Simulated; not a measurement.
**Is this structure of Mg2Sn stable?**

Atoms and cell were relaxed at zero pressure (-2.8 % in volume from the start). The relaxed cell:

```
CELL_PARAMETERS angstrom
0.00000 3.38123 3.38123
3.38123 0.00000 3.38123
3.38123 3.38123 0.00000
ATOMIC_POSITIONS crystal
Sn 0.00000 0.00000 0.00000
Mg 0.25000 0.25000 0.25000
Mg 0.75000 0.75000 0.75000
```

Space group Fm-3m (No. 225); conventional cell a = 6.762 Å, b = 6.762 Å, c = 6.762 Å, α = 90.00°, β = 90.00°, γ = 90.00°.

All energies were calculated with an electronic-structure code (r2SCAN; 500 eV; 9×9×9 Γ-centred mesh; fermi-dirac occupations of width 0.100 eV). Spin: none; no U, no spin-orbit coupling.

Problem. What is its formation energy?

Solution. -0.260 eV an atom at 0 K against the elements' lowest computed crystals and the free molecules of gases, with no empirical correction.

Problem. Is it stable against splitting into other phases?

Solution. Among the phases that we computed and relaxed alike, the lowest mixture with other formulas is 33 % Mg + 67 % MgSn (shares of atoms). The cell lies 199 meV an atom below it, so this formula doesn't split. No lower structure of the same formula is in the table beyond the error of 20 meV, so it is stable at this level.

The start was: a database entry at a slightly scaled volume.

Caveats: differences under 20 meV an atom lie within the error of meshes and cutoff; the relaxation keeps the start's symmetry, so a distorted cell may lie lower.

Run time: the run behind this (3 atoms in its input) needed 29 s of wall time on 2 threads of Arm Neoverse V1, with a peak memory of 0.6 GiB. Command: `dft run input.yaml --threads 2 --pin off --max-ram 2560MiB --backend cpu --events-out ev --progress --plain --runs-dir out`. The host was shared with other jobs. The program was a development build.
